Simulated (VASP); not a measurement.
Wanted: the native input for a VASP 6.6.1 run.

| Quantity | Value |
| --- | --- |
| Task | QSGW quasiparticle levels |
| Functional | PBEsol |
| Potentials or basis | VASP PAW PBE potentials, release 64 (P_GW, Al_GW) |
| Cutoff | 450 eV |
| k mesh | 4 × 4 × 4 |
| Occupations | gaussian, width 0.01 eV |
| Spin | no spin polarisation |
| Cutoff of the response function | 120 |
| Frequency points | 64 |
| Empty bands | 179 |
| GW scheme | QSGW |
| GW iterations | 4 |
| Further INCAR settings | ALGO = QPGW; EDIFF = 1e-08; NBANDS = 183 |

Crystal: AlP.

```
P Al
1.0
     0.00000    2.72550    2.72550
     2.72550    0.00000    2.72550
     2.72550    2.72550    0.00000
P Al
1 1
Direct
  0.75000 0.75000 0.75000
  0.00000 0.00000 0.00000
```

One way to write it, as run:

POSCAR

```
AlP
1.0
    0.0000000000      2.7255000000      2.7255000000
    2.7255000000      0.0000000000      2.7255000000
    2.7255000000      2.7255000000      0.0000000000
P Al
1 1
Direct
    0.7500000000      0.7500000000      0.7500000000
    0.0000000000      0.0000000000      0.0000000000
```

INCAR.step1

```
SYSTEM = AlP
PREC = Accurate
ENCUT = 450
EDIFF = 1E-8
ISMEAR = 0
SIGMA = 0.01
LREAL = .FALSE.
LASPH = .TRUE.
NELM = 100
ALGO = Normal
LWAVE = .TRUE.
LCHARG = .FALSE.
GGA = PS
```

INCAR.step2

```
SYSTEM = AlP
PREC = Accurate
ENCUT = 450
EDIFF = 1E-8
ISMEAR = 0
SIGMA = 0.01
LREAL = .FALSE.
LASPH = .TRUE.
NELM = 1
ALGO = Exact
LWAVE = .TRUE.
LCHARG = .FALSE.
GGA = PS
NBANDS = 183
LOPTICS = .TRUE.
ISTART = 1
```

INCAR.step3

```
SYSTEM = AlP
PREC = Accurate
ENCUT = 450
EDIFF = 1E-8
ISMEAR = 0
SIGMA = 0.01
LREAL = .FALSE.
LASPH = .TRUE.
ALGO = QPGW
LWAVE = .FALSE.
LCHARG = .FALSE.
GGA = PS
NELMGW = 4
NBANDS = 183
ENCUTGW = 120
NOMEGA = 64
PRECFOCK = Fast
ISTART = 1
NBANDSGW = 16
```

KPOINTS

```
Automatic mesh
0
G
  4 4 4
  0 0 0
```

Potentials or basis: VASP PAW PBE potentials, release 64 (P_GW, Al_GW).

Run with:

```bash
$ cat potpaw_PBE.64/P_GW/POTCAR potpaw_PBE.64/Al_GW/POTCAR > POTCAR
$ cp INCAR.step1 INCAR
$ mpirun -np 1 vasp_std > vasp.out
$ cp INCAR.step2 INCAR
$ mpirun -np 1 vasp_std > vasp.out
$ cp INCAR.step3 INCAR
$ mpirun -np 1 vasp_std > vasp.out
```

It gave:

```json
{
 "Band gap on the k mesh, mean-field level": "1.40 eV, indirect (least direct gap 3.23 eV)",
 "Quasiparticle gap": "2.56 eV",
 "Least direct quasiparticle gap": "4.63 eV"
}
```

Caveat: the k mesh is coarse (spacing up to 0.50 Å⁻¹), so the values aren't converged; bands, screening cutoff and mesh are small and nothing is extrapolated, so the quasiparticle values aren't converged.

Wall time 12 min on 1 thread of Intel(R) Xeon(R) Platinum 8488C (Sapphire Rapids), with other jobs on the host, peak memory 0.73 GiB.
